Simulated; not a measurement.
Space group P6_3mc (No. 186). a = 4.310 Å, b = 4.310 Å, c = 7.082 Å, α = 90.00°, β = 90.00°, γ = 120.00°
```csv
atom,site,symmetry,x,y,z
In,2b,3m.,0.6667,0.3333,0.5005
As,2b,3m.,0.6667,0.3333,0.8750
```

Equation of state of this InAs structure (not necessarily the ground state), with shape and atoms relaxed at each volume where symmetry leaves them free. The calculation used DFT r2SCAN, scalar-relativistic, plane waves, PAW.

Plane waves to 500 eV, a k mesh through Γ of 12×12×6 on the computed 4-atom cell and Gaussian smearing (0.01 eV); no spin polarisation.

| V (Å³/atom) | E − E(largest V) (meV/atom) | P (GPa) | gap on mesh (eV) |
| --- | --- | --- | --- |
| 26.772 | 5.06 | 4.15 | 0.47 |
| 27.626 | -10.94 | 1.92 | 0.31 |
| 28.481 | -16.01 | 0.04 | 0.14 |
| 29.335 | -11.86 | -1.54 | 0.00 |
| 30.190 | 0.00 | -2.87 | 0.00 |

Question: Fit a third-order Birch–Murnaghan equation to E(V).

Answer: V0 = 28.50 Å³/atom, B0 = 57 GPa, B0' = 4.8.

This wurtzite form isn't the usual stable structure of the compound.

Cost: 5 runs of about 12 core-minutes in all, on Intel Xeon Platinum 8375C (Ice Lake) (shared hosts).